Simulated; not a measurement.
The system is Al2O3.

```xyz
10
Lattice="4.4335 -2.8699 0.0000 4.4335 2.8699 0.0000 -2.1886 0.0000 4.6579" Properties=species:S:1:pos:R:3 pbc="T T T"
Al    6.4838    0.5316    1.9514
Al    0.1946   -0.5316    2.7064
Al    5.3895   -0.5316    4.2804
Al    1.2889    0.5316    0.3775
O     1.7649   -0.6086    1.6533
O     3.8863   -2.6251    1.1645
O     6.0078   -0.6086    0.6756
O     4.9135    0.6086    3.0045
O     2.7921    2.6251    3.4934
O     0.6706    0.6086    3.9822
```

The cell comes from a database or a generator and needn't be the stable form of this composition.

Program: an electronic-structure code. Alike in all runs: potentials or basis built-in PAW; no spin polarisation; cell as given; k mesh 6 × 6 × 6; smearing fermi-dirac 0.05 eV.

Problem. Order these runs on this cell by their pressure, lowest first.
A. level r2SCAN; cutoff (eV) 500
B. level BLYP; cutoff (eV) 420
C. level PBEsol; cutoff (eV) 420; points for each segment of the path 10
D. level LDA; cutoff (eV) 420

Solution. D (-7.3 GPa), A (-4.6 GPa), C (-2.6 GPa), B (2.6 GPa).

Caveats: the PAW data sets come from PBE, with cores solved anew for the run's functional, which leaves a small shift of forces and pressure; the density of states is complete only up to the lowest level of the last band computed (some runs); the potentials were made for another functional, which shifts forces and pressure (some runs).

Not every run made on this cell is shown here.

Timing: 4 timed runs behind this (inputs of 10 atoms) took 16 to 33 s of wall time each, on 4 threads of Arm Neoverse V1 or Arm Neoverse V2. Of these: PBEsol band structure, 16 s. Launch command: `dft run input.yaml --threads 4 --pin off --max-ram 11264MiB --backend cpu --events-out ev --progress --plain --runs-dir out`. The hosts were shared, so the times are rough. The program was a development build.
